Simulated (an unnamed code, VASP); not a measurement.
Two plane-wave programs on GaP

The input INCAR:

```
PREC = Accurate
ENCUT = 520
EDIFF = 1E-7
ISMEAR = 0
SIGMA = 0.02
LREAL = False
LASPH = True
NELM = 100
ALGO = Normal
ISIF = 2
LWAVE = False
LCHARG = False
GGA = PS
NBANDS = 16
```

File KPOINTS:

```
Automatic mesh
0
Gamma
  9 9 9
```

Contents of POSCAR:

```
GaP
1.0
    4.0125456559      0.0000000000      0.0000000000
   -2.0062728280      3.4749664719      0.0000000000
    2.0062728280     -1.1583221573      3.0822823038
Ga P
1 1
Direct
    0.0025518761     -0.0025518761     -0.0076556282
    0.7474481239      0.2525518761      0.7576556282
```

Input for the unnamed code:

```yaml
crystal:
  lattice:
    - [4.0125456559, 0.0, 0.0]
    - [-2.006272828, 3.4749664719, 0.0]
    - [2.006272828, -1.1583221573, 3.0822823038]
  atoms:
    - { symbol: Ga, position: [0.0025518761, -0.0025518761, -0.0076556282] }
    - { symbol: P, position: [0.7474481239, 0.2525518761, 0.7576556282] }
basis:
  ecutwfc: 420
kpoints:
  mp_grid: { grid: [9, 9, 9] }
  band_path: { path: [VBM, CBM], npoints: 2 }
hamiltonian:
  xc: pbesol
scf:
  occupations: { method: gaussian, width: 0.02 }
output:
  forces: true
  stress: true
  eigenvalues: true
```

Change from the starting cell: band edges of the strained film's bulk.

Alike in both runs: task single point; functional PBEsol; k mesh 9 × 9 × 9; occupations gaussian, width 0.02 eV; no spin polarisation.

|  | VASP | unnamed code |
| --- | --- | --- |
| version | VASP 6.6.1 | unnamed code |
| potentials or method | VASP PAW PBE potentials, release 64 (Ga_d, P) | scalar-relativistic, plane waves, PAW |
| plane-wave cutoff (eV) | 520 | 420 |
| valence electrons in the cell | 18 | 18 |

VASP gave:

- gap on the k mesh at the Fermi level (eV): 0.67
- least direct gap on the mesh (eV): 0.95
- pressure (GPa): -4.8
- largest component of the traceless stress (GPa): 4.82
- rms of the force components (eV/Å): 0.002

Estimate the unnamed code's values.

gap on the k mesh at the Fermi level (eV): 0.67; least direct gap on the mesh (eV): 0.95; pressure (GPa): -4.8; largest component of the traceless stress (GPa): 4.82; rms of the force components (eV/Å): 0.005.

Atom by atom the forces differ by 0.003 eV/Å (rms over components).

Caveats: the PAW data sets were made with another functional, which shifts forces and pressure a little (VASP); an odd mesh through Γ misses points on the zone boundary, where band edges often lie.
